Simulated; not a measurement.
Input and command of a calculation (plane waves; scalar-relativistic PAW potentials unless the input names others):

```yaml
crystal:
  lattice:
    - [2.1002059977, -1.425779043, 0.0]
    - [2.1002059977, 1.425779043, 0.0]
    - [-0.827085692, 0.0, 3.8693061538]
  atoms:
    - { symbol: Zn, position: [0.5, 0.5, 0.5] }
    - { symbol: Ni, position: [0.0, 0.0, 0.0] }
basis:
  ecutwfc: 420
kpoints:
  mp_grid: { grid: [18, 18, 10] }
hamiltonian:
  xc: pbe
scf:
  occupations: { method: gaussian, width: 0.1 }
  max_iter: 2.5
output:
  forces: true
  eigenvalues: true
  stress: true
```

```bash
dft run input.yaml --threads 1 --pin off --max-ram 2560MiB --backend cpu --events-out ev --progress --plain --runs-dir out
```

What is wrong with this input?

The program refuses it, because of a value of the wrong type (scf.max_iter: not typed → 2.5). Without that key it is accepted.

Abridged log:
```
Error: YAML parse error: error: line 17 column 13: invalid u64
  --> <input>:17:13
   |
15 | scf:
16 |   occupations: { method: gaussian, width: 0.1 }
17 |   max_iter: 2.5
   |             ^ invalid u64
18 | output:
19 |   forces: true
   |
```